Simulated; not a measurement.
**Ru (hcp): from the first guess to the electronic structure, part 1 of 2**

What volume does Ru (hcp) take, and is it a metal or an insulator at this level? The pressure is brought towards zero step by step, and the electronic structure follows.

Method: DFT PBEsol, scalar-relativistic, plane waves, PAW.

**The experiment to reproduce.**

“A solution for 4-propylguaiacol hydrodeoxygenation without ring saturation”, 2024, pmc:11283461 quotes, for a bulk crystal of Ru: lattice constant a 2.706 Å.

From a printed reference work, data compilation, for a bulk crystal of Ru at 293.15 K: lattice constant c 4.28168 Å.

The runs below are set against these values where they give the same quantity.

## Step 1: Starting point

The structure is hexagonal, space group P6_3/mmc (No. 194). The conventional cell has a = 2.700 Å, b = 2.700 Å, c = 4.277 Å, α = 90.00°, β = 90.00°, γ = 120.00°. Around Ru (site symmetry -6m2) lie 12 Ru at 2.65 to 2.70 Å.

As a file:

```
Ru
1.0
     2.70000    0.00000    0.00000
    -1.35000    2.33827    0.00000
     0.00000    0.00000    4.27680
Ru
2
Direct
  0.33333 0.66667 0.75000
  0.66667 0.33333 0.25000
```

## Step 2: Relaxing cell and atoms

The input, input.yaml:

```yaml
crystal:
  lattice:
    - [2.7, 0.0, 0.0]
    - [-1.35, 2.3382685902, 0.0]
    - [0.0, 0.0, 4.2768]
  atoms:
    - { symbol: Ru, position: [0.3333333333, 0.6666666667, 0.75] }
    - { symbol: Ru, position: [0.6666666667, 0.3333333333, 0.25] }
basis:
  ecutwfc: 420
  ecutrho_ratio: 4
kpoints:
  mp_grid: { grid: [18, 18, 10] }
hamiltonian:
  xc: pbesol
scf:
  occupations: { method: gaussian, width: 0.05 }
output:
  forces: true
  stress: true
  eigenvalues: true
relax:
  f_tol: 0.01
  max_steps: 60
  cell: { stress_tol: 0.15 }
```

Log:

```text
Warning: RAYON_NUM_THREADS=4 ignored (pool sized by the plan → 4); use --threads N
Engine: dft, x86_64-unknown-linux-gnu
Pseudopotentials: kind: paw
Pseudopotential: Ru, paw, valence charge 16, recommended cutoff 420 eV (normal), Ru.paw
Functional definition: PBEsol
  exchange = pbesol_x
  correlation = pbesol_c
Crystal: 2 atoms, lattice volume = 27.001 Å³
Basis set: ecut = 420 eV, 537 PW (Γ), exchange–correlation on 40×40×60 points (8 copies of the dense FFT grid, shifted against one another)
Bands: 20, of which v1, the nominal top of the filled ones, is band 16 counted from 1 (15 counted from 0)
Symmetry: 24 space group operations
Space group: P63/mmc (ITA 194), of the structure as read, at distance tolerance 3.0e-5 Å
k-points: 222 of 3240
Non-local potential: Ru, projectors of the file, l = 0: 3, l = 1: 2, l = 2: 2, l = 3: 1
PAW form: soft (Blöchl's): semilocal exchange-correlation on the pseudo side does not see the compensation charge
PAW frozen core: Ru, regenerated for the run's functional, and the local potential with it (the file was generated under x = pbe(κ = 0.804, μ = 0.2195149727645171), c = pbe(β = 0.06672455060314922))
PAW one-centre angular grid: Ru, 590 points (default); XC on 64 Gauss nodes
Initial density: superposition of atomic densities (neutral atoms: chi_scale 0, normalization atom), corrected by the library's trained network
Initial wavefunctions: pseudopotential atomic-orbital guess
Functional: x = pbesol(κ = 0.804, μ = 0.12345679012345678), c = pbesol(β = 0.046)
SCF iter   1: F=—  HF=-11633.006035 eV  |F-HF|=—  |Δ(HF+E_count)|=         —  Δρ=1.07e-2  dr2=1.86e-2  ethr=1.77e-3  ⟨swp⟩=5.0  Hψ=17449  notcnv=0
preconditioner: auto → none  [metal: Δε(μ)=0.005 eV  Ē_g=5.912 eV  σ=0.050 eV  W_gap=0.06  n_scr=8 (ndim 8)  ℏωp=28.6 eV  f_vac=0.000  D(μ)=1.90/eV (n_scr^D=22)  sad-step TF]
SCF iter   2: F=—  HF=-11633.003365 eV  |F-HF|=—  |Δ(HF+E_count)|=   2.67e-3  Δρ=5.54e-3  dr2=4.66e-3  ethr=5.80e-5  ⟨swp⟩=2.0  Hψ=10342  notcnv=0
SCF iter   3: F=—  HF=-11633.002548 eV  |F-HF|=—  |Δ(HF+E_count)|=   8.17e-4  Δρ=3.47e-4  dr2=9.46e-6  ethr=1.46e-5  ⟨swp⟩=2.0  Hψ=6307  notcnv=0  defer=2
SCF iter   4: F=—  HF=-11633.002539 eV  |F-HF|=—  |Δ(HF+E_count)|=   8.96e-6  Δρ=8.16e-5  dr2=1.02e-6  ethr=2.96e-8  ⟨swp⟩=2.0  Hψ=7945  notcnv=0  defer=2
iter 5 did not close the SCF: its close was put off for the readings that it lacked (scf_convergence_deferred on its scf_iter line)
SCF iter   5: F=-11633.002539 eV  HF=-11633.002539 eV  |F-HF|=2.35e-8  |Δ(HF+E_count)|=   1.26e-7  Δρ=1.88e-5  dr2=3.91e-8  ethr=3.19e-9  ⟨swp⟩=2.0  Hψ=7318  notcnv=0  defer=2
SCF iter   6: F=-11633.002539 eV  HF=-11633.002539 eV  |F-HF|=8.29e-10  |Δ(HF+E_count)|=   1.32e-8  Δρ=3.83e-6  dr2=2.13e-9  ethr=1.22e-10  ⟨swp⟩=3.3  Hψ=17338  notcnv=0
SCF 1 converged in 6 iterations: F = -11633.002539 eV  dr2 = 2.13e-9
relax step   1: F+E_penalty+E_count = -11633.00253933 eV  Δ(F+E_penalty+E_count) = +0.000e0 eV  max|allowed force component| = 3.932e-17 eV/Å  Δτ_max = 0.0000 Å  P = -4.622 GPa  Ω = 27.001 Å³  (6 SCF iters, dr2 threshold 1.00e-7 eV, accepted)
Crystal: 2 atoms, lattice volume = 26.236 Å³
Initial density: handed on by an earlier stage of this run
Initial wavefunctions: those handed on with the density
iter 1 solved again at ethr=3.42e-6 eV; its pass at ethr=3.10e-3 eV (dr2=1.09e-3 eV) is discarded
SCF iter   1: F=—  HF=-11633.001745 eV  |F-HF|=—  |Δ(HF+E_count)|=         —  Δρ=2.20e-3  dr2=8.83e-4  ethr=3.42e-6  ⟨swp⟩=2.0  Hψ=23328  notcnv=0
preconditioner: auto → none  [metal: Δε(μ)=0.008 eV  Ē_g=6.123 eV  σ=0.050 eV  W_gap=0.09  n_scr=8 (ndim 8)  ℏωp=29.0 eV  f_vac=0.000  D(μ)=1.89/eV (n_scr^D=22)]
SCF iter   2: F=—  HF=-11633.001599 eV  |F-HF|=—  |Δ(HF+E_count)|=   1.46e-4  Δρ=9.45e-4  dr2=8.09e-5  ethr=2.76e-6  ⟨swp⟩=2.0  Hψ=6093  notcnv=0
SCF iter   3: F=—  HF=-11633.001590 eV  |F-HF|=—  |Δ(HF+E_count)|=   8.39e-6  Δρ=2.47e-4  dr2=6.24e-6  ethr=2.53e-7  ⟨swp⟩=1.0  Hψ=4440  notcnv=0
iter 4 did not close the SCF: its close was put off for the readings that it lacked (scf_convergence_deferred on its scf_iter line)
SCF iter   4: F=-11633.001592 eV  HF=-11633.001592 eV  |F-HF|=1.07e-8  |Δ(HF+E_count)|=   1.97e-6  Δρ=1.96e-5  dr2=1.82e-8  ethr=1.95e-8  ⟨swp⟩=2.6  Hψ=7829  notcnv=0
iter 5 did not close the SCF: its close was put off for the readings that it lacked (scf_convergence_deferred on its scf_iter line)
SCF iter   5: F=-11633.001592 eV  HF=-11633.001592 eV  |F-HF|=3.98e-10  |Δ(HF+E_count)|=   9.30e-9  Δρ=3.67e-6  dr2=8.34e-10  ethr=5.68e-11  ⟨swp⟩=2.2  Hψ=6926  notcnv=0
SCF iter   6: F=-11633.001592 eV  HF=-11633.001592 eV  |F-HF|=3.64e-12  |Δ(HF+E_count)|=  2.89e-10  Δρ=1.14e-6  dr2=5.60e-11  ethr=2.61e-12  ⟨swp⟩=1.0  Hψ=12063  notcnv=0
SCF 2 converged in 6 iterations: F = -11633.001592 eV  dr2 = 5.60e-11
relax step   2: F+E_penalty+E_count = -11633.00159217 eV  Δ(F+E_penalty+E_count) = +9.472e-4 eV  max|allowed force component| = 3.238e-17 eV/Å  Δτ_max = 0.0000 Å  P = +5.397 GPa  Ω = 26.236 Å³  energy of the carried Pulay correction = +2.102e-4 eV  (6 SCF iters, dr2 threshold 2.00e-7 eV, rejected (line search))
Crystal: 2 atoms, lattice volume = 26.652 Å³
iter 1 solved again at ethr=8.02e-7 eV; its pass at ethr=3.10e-3 eV (dr2=2.57e-4 eV) is discarded
SCF iter   1: F=—  HF=-11633.008113 eV  |F-HF|=—  |Δ(HF+E_count)|=         —  Δρ=1.19e-3  dr2=2.66e-4  ethr=8.02e-7  ⟨swp⟩=2.0  Hψ=23324  notcnv=0
preconditioner: auto → none  [metal: Δε(μ)=0.005 eV  Ē_g=5.992 eV  σ=0.050 eV  W_gap=0.06  n_scr=8 (ndim 8)  ℏωp=28.8 eV  f_vac=0.000  D(μ)=1.96/eV (n_scr^D=22)]
SCF iter   2: F=—  HF=-11633.008072 eV  |F-HF|=—  |Δ(HF+E_count)|=   4.08e-5  Δρ=5.17e-4  dr2=2.50e-5  ethr=8.02e-7  ⟨swp⟩=2.0  Hψ=6101  notcnv=0
SCF iter   3: F=—  HF=-11633.008052 eV  |F-HF|=—  |Δ(HF+E_count)|=   2.03e-5  Δρ=1.33e-4  dr2=1.90e-6  ethr=7.82e-8  ⟨swp⟩=1.0  Hψ=4440  notcnv=0
SCF iter   4: F=—  HF=-11633.008053 eV  |F-HF|=—  |Δ(HF+E_count)|=   1.42e-6  Δρ=1.12e-5  dr2=5.95e-9  ethr=5.95e-9  ⟨swp⟩=2.7  Hψ=7761  notcnv=0
SCF iter   5: F=—  HF=-11633.008053 eV  |F-HF|=—  |Δ(HF+E_count)|=   3.85e-9  Δρ=1.82e-6  dr2=2.08e-10  ethr=1.86e-11  ⟨swp⟩=2.3  Hψ=6926  notcnv=0
SCF iter   6: F=-11633.008053 eV  HF=-11633.008053 eV  |F-HF|=3.64e-12  |Δ(HF+E_count)|=  6.91e-11  Δρ=5.67e-7  dr2=1.41e-11  ethr=1.00e-12  ⟨swp⟩=4.0  Hψ=14218  notcnv=0
SCF 3 converged in 6 iterations: F = -11633.008053 eV  dr2 = 1.41e-11
relax step   3: F+E_penalty+E_count = -11633.00805301 eV  Δ(F+E_penalty+E_count) = -5.514e-3 eV  max|allowed force component| = 3.469e-17 eV/Å  Δτ_max = 0.0000 Å  P = -0.250 GPa  Ω = 26.652 Å³  energy of the carried Pulay correction = +9.531e-5 eV  (6 SCF iters, accepted)
Crystal: 2 atoms, lattice volume = 26.632 Å³
iter 1 solved again at ethr=1.59e-9 eV; its pass at ethr=3.10e-3 eV (dr2=5.09e-7 eV) is discarded
SCF iter   1: F=—  HF=-11633.008099 eV  |F-HF|=—  |Δ(HF+E_count)|=         —  Δρ=5.62e-5  dr2=5.38e-7  ethr=1.59e-9  ⟨swp⟩=3.2  Hψ=24219  notcnv=0
preconditioner: auto → none  [metal: Δε(μ)=0.006 eV  Ē_g=6.000 eV  σ=0.050 eV  W_gap=0.07  n_scr=8 (ndim 8)  ℏωp=28.8 eV  f_vac=0.000  D(μ)=1.97/eV (n_scr^D=22)]
iter 2 did not close the SCF: its close was put off for the readings that it lacked (scf_convergence_deferred on its scf_iter line)
SCF iter   2: F=-11633.008075 eV  HF=-11633.008075 eV  |F-HF|=9.27e-9  |Δ(HF+E_count)|=   2.39e-5  Δρ=2.48e-5  dr2=5.50e-8  ethr=1.59e-9  ⟨swp⟩=2.0  Hψ=6111  notcnv=0
iter 3 did not close the SCF: its close was put off for the readings that it lacked (scf_convergence_deferred on its scf_iter line)
SCF iter   3: F=-11633.008075 eV  HF=-11633.008075 eV  |F-HF|=4.35e-10  |Δ(HF+E_count)|=   1.04e-8  Δρ=6.04e-6  dr2=4.10e-9  ethr=1.72e-10  ⟨swp⟩=1.2  Hψ=4845  notcnv=0
iter 4 did not close the SCF: its close was put off for the readings that it lacked (scf_convergence_deferred on its scf_iter line)
SCF iter   4: F=-11633.008075 eV  HF=-11633.008075 eV  |F-HF|=3.64e-12  |Δ(HF+E_count)|=   1.13e-9  Δρ=5.28e-7  dr2=1.56e-11  ethr=1.28e-11  ⟨swp⟩=2.4  Hψ=7214  notcnv=0
iter 5 did not close the SCF: its close was put off for the readings that it lacked (scf_convergence_deferred on its scf_iter line)
SCF iter   5: F=-11633.008075 eV  HF=-11633.008075 eV  |F-HF|=7.28e-12  |Δ(HF+E_count)|=  1.27e-11  Δρ=8.52e-8  dr2=7.63e-13  ethr=1.00e-12  ⟨swp⟩=1.3  Hψ=4533  notcnv=0
SCF iter   6: F=-11633.008075 eV  HF=-11633.008075 eV  |F-HF|=0.00e0  |Δ(HF+E_count)|=  3.64e-12  Δρ=1.22e-8  dr2=9.53e-15  ethr=1.00e-12  ⟨swp⟩=1.1  Hψ=9791  notcnv=0
SCF 4 converged in 6 iterations: F = -11633.008075 eV  dr2 = 9.53e-15
relax step   4: F+E_penalty+E_count = -11633.00807470 eV  Δ(F+E_penalty+E_count) = -2.169e-5 eV  max|allowed force component| = 4.857e-17 eV/Å  Δτ_max = 0.0000 Å  P = +0.008 GPa  Ω = 26.632 Å³  energy of the carried Pulay correction = +1.007e-4 eV  (6 SCF iters, dr2 threshold 2.00e-7 eV, accepted)
Basis set: ecut = 420 eV, 537 PW (Γ), exchange–correlation on 36×36×60 points (8 copies of the dense FFT grid, shifted against one another)
Initial wavefunctions: pseudopotential atomic-orbital guess (no wavefunctions were taken with the density)
iter 1 solved again at ethr=1.36e-8 eV; its pass at ethr=3.10e-3 eV (dr2=4.34e-6 eV) is discarded
SCF iter   1: F=—  HF=-11633.007995 eV  |F-HF|=—  |Δ(HF+E_count)|=         —  Δρ=2.90e-5  dr2=3.52e-8  ethr=1.36e-8  ⟨swp⟩=3.0  Hψ=31345  notcnv=0
SCF iter   2: F=—  HF=-11633.007969 eV  |F-HF|=—  |Δ(HF+E_count)|=   2.61e-5  Δρ=1.34e-5  dr2=6.37e-9  ethr=1.10e-10  ⟨swp⟩=2.0  Hψ=7952  notcnv=0
iter 3 did not close the SCF: its close was put off for the readings that it lacked (scf_convergence_deferred on its scf_iter line)
SCF iter   3: F=-11633.007969 eV  HF=-11633.007969 eV  |F-HF|=3.64e-12  |Δ(HF+E_count)|=   1.59e-9  Δρ=1.75e-6  dr2=1.65e-10  ethr=1.99e-11  ⟨swp⟩=2.1  Hψ=8004  notcnv=0
iter 4 did not close the SCF: its close was put off for the readings that it lacked (scf_convergence_deferred on its scf_iter line)
SCF iter   4: F=-11633.007969 eV  HF=-11633.007969 eV  |F-HF|=3.64e-12  |Δ(HF+E_count)|=  5.46e-11  Δρ=2.79e-7  dr2=4.50e-12  ethr=1.00e-12  ⟨swp⟩=2.3  Hψ=8110  notcnv=0
iter 5 did not close the SCF: its close was put off for the readings that it lacked (scf_convergence_deferred on its scf_iter line)
SCF iter   5: F=-11633.007969 eV  HF=-11633.007969 eV  |F-HF|=0.00e0  |Δ(HF+E_count)|=    0.00e0  Δρ=3.19e-8  dr2=1.72e-13  ethr=1.00e-12  ⟨swp⟩=1.0  Hψ=4440  notcnv=0
iter 6 did not close the SCF: its close was put off for the readings that it lacked (scf_convergence_deferred on its scf_iter line)
SCF iter   6: F=-11633.007969 eV  HF=-11633.007969 eV  |F-HF|=0.00e0  |Δ(HF+E_count)|=  5.46e-12  Δρ=7.59e-9  dr2=5.27e-15  ethr=1.00e-12  ⟨swp⟩=1.0  Hψ=4440  notcnv=0
SCF iter   7: F=-11633.007969 eV  HF=-11633.007969 eV  |F-HF|=1.82e-12  |Δ(HF+E_count)|=  7.28e-12  Δρ=2.47e-9  dr2=6.26e-16  ethr=1.00e-12  ⟨swp⟩=2.0  Hψ=10104  notcnv=0
SCF 5 converged in 7 iterations: F = -11633.007969 eV  dr2 = 6.26e-16
relax step   5: F+E_penalty+E_count = -11633.00796864 eV  Δ(F+E_penalty+E_count) = +1.061e-4 eV  max|allowed force component| = 4.163e-17 eV/Å  Δτ_max = 0.0000 Å  P = +0.014 GPa  Ω = 26.632 Å³  stress off target by 1.79e-2 GPa  SCF on the basis re-selected at this cell (its energy is not comparable with the rows above)  (7 SCF iters)
basis re-selected at this cell: Δ(F+E_penalty+E_count) = +1.061e-4 eV, ΔP = +0.006 GPa vs the last step (what re-selecting the basis moved, of the pressure what is left beyond the Pulay correction that the steps carried, after the strain that the cell walked since its last selection, with what the two solves' SCF thresholds leave and, on support functions, any second-order correction that the steps lacked; it is no measure of the basis error at this ecutwfc). The dense FFT grid was sized anew with the basis: this SCF ran on 18×18×30 points, the steps before it on 20×20×30, so part of this shift can come from that change (see relax.cell in the input reference). This SCF's stress stands 1.79e-2 GPa from its target on what of the cell is left free (relax.cell.stress_tol is 1.50e-1 GPa) and its largest allowed force component is 4.16e-17 eV/Å (relax.f_tol is 1.00e-2 eV/Å): within both
SCF converged after 7 iterations
Free energy (F): -11633.007969 eV
Harris-Foulkes:  -11633.007969 eV  (|F-HF|=1.82e-12)
Internal energy: -11633.005512 eV  (E = F + TS)
E sigma→0 (E₀):  -11633.006740 eV
Entropy (-TS):   -0.002457 eV (-1.229 meV/atom)
Fermi energy:    23.929001 eV
--- Per-component energies (eV) ---
  E_band       = -93.910317
  E_kinetic    = 1029.572950
  E_local      = -2475.844545  (includes V_loc(G=0)·N_el)
  E_nonlocal   = 689.356129
  E_hartree    = 793.016084
  E_xc         = -379.682383
  E_vxc        = -478.341597  (∫ρ·V_xc dr)
  E_paw        = -6798.797393  (= ΣΔE_a)
  E_vpaw       = -444.684981  (= ΣTr[D̂ρ^β])
  E_aug_tail   = -0.000439  (compensation charges beyond the density's cutoff)
  E_ewald      = -4491.132506
  E_core_change = 0.506592  (= ΣΔE_core)
  E_smearing   = -0.002457  (= −TS)
  E_closure    = -0.000000  (closes the sum)
  Σ components = -11633.007969   (vs F -11633.007969, Δ=0.00e0)
--- Forces (eV/Å), atoms counted from 1 ---
  atom   1  Ru    -0.00000000     0.00000000    -0.00000000
  atom   2  Ru     0.00000000    -0.00000000     0.00000000
  max |Σ_I F_I| component: 1.39e-17 eV/Å
--- Stress (GPa, compression-positive) ---
        0.017857      -0.000000       0.000000
        0.000000       0.017857      -0.000000
        0.000000      -0.000000       0.006037
  P = ⅓ Tr σ = 0.0139 GPa (0.139 kbar)
--- Band table (eV; the first three rows and the last of 222) ---
  k-point 0: bands = ["-49.1622", "-48.9379", "-19.7110", "-18.7077", "-18.7077", "-18.5255", "-18.5255", "-18.4806", "15.7664", "17.5465", "21.2553", "21.2553", "21.4425", "21.9647", "21.9647", "22.5077", "22.5077", "25.1725", "25.1725", "25.1999"]
  k-point 1: bands = ["-49.1568", "-48.9435", "-19.6823", "-18.7032", "-18.7032", "-18.5300", "-18.5300", "-18.5123", "15.8812", "17.5855", "21.1845", "21.1845", "21.3842", "21.8953", "21.8953", "22.6703", "22.6703", "24.8188", "25.1809", "25.1809"]
  k-point 2: bands = ["-49.1411", "-48.9597", "-19.5987", "-18.6904", "-18.6904", "-18.6038", "-18.5430", "-18.5430", "16.2123", "17.6904", "21.0598", "21.0598", "21.2290", "21.7146", "21.7146", "23.0608", "23.0608", "23.8897", "25.1742", "25.1742"]
  k-point 221: bands = ["-48.9200", "-48.9200", "-19.4526", "-19.4526", "-19.1712", "-19.1712", "-18.6917", "-18.6917", "19.0923", "19.0923", "19.6902", "19.6902", "21.1416", "21.1416", "22.7136", "22.7136", "25.2163", "25.2163", "32.5262", "32.5262"]
--- Relaxed structure (4 steps of the walk, 3 accepted, 1 SCFs on fresh bases) ---
  F+E_penalty+E_count = -11633.00796864 eV   max|allowed force component| = 4.163e-17 eV/Å   (the final SCF, on the basis selected at the relaxed cell)
  cell:  # Å, volume = 26.6323 Å³
    - [2.6887700147747426, 2.311092275110797e-34, 6.933276825332393e-34]
    - [-1.3443850073873713, 2.3285431377287873, -7.469567654138047e-34]
    - [7.321540327579162e-34, -7.321540327579162e-34, 4.2537440892561245]
  atoms:
    - { symbol: Ru, position: [0.3333333333333333, 0.6666666666666666, 0.7500000000000001] }
    - { symbol: Ru, position: [0.6666666666666665, 0.3333333333333333, 0.25] }
```

Wall time 7.1 s (4 threads of an x86-64 CPU, shared host); peak memory 0.49 GiB.

How the relaxation went:

```csv
step,energy from step 1 (meV/atom),largest force component (eV/Å),pressure (GPa),volume (Å³/atom)
1,0.0,0.000,-4.62,13.500
2,0.5,0.000,5.40,13.118
3,-2.8,0.000,-0.25,13.326
4,-2.8,0.000,0.01,13.316
5,-2.7,0.000,0.01,13.316
```

Step 1 is the start. Step 2 was tried and not accepted. Step 5 repeats the geometry before it on a plane-wave basis chosen anew for the final cell, which shifts the energy by +0.1 meV/atom. The run keeps the 24 symmetry operations that it found, so it can't reach a distortion that breaks them.

In short: volume 13.316 Å³/atom, pressure 0.01 GPa, no gap.

## Step 3: The cell, before and after

The cell before and after:

| cell as typed | before | after | change |
| --- | --- | --- | --- |
| a (Å) | 2.700 | 2.689 | -0.4 % |
| b (Å) | 2.700 | 2.689 | -0.4 % |
| c (Å) | 4.277 | 4.254 | -0.5 % |
| volume (Å³/atom) | 13.500 | 13.316 | -1.4 % |
| shortest distance (Å) | 2.646 | 2.633 | -0.5 % |
| space group | P6_3/mmc | P6_3/mmc | same |

(Continued in part 2 of 2.)
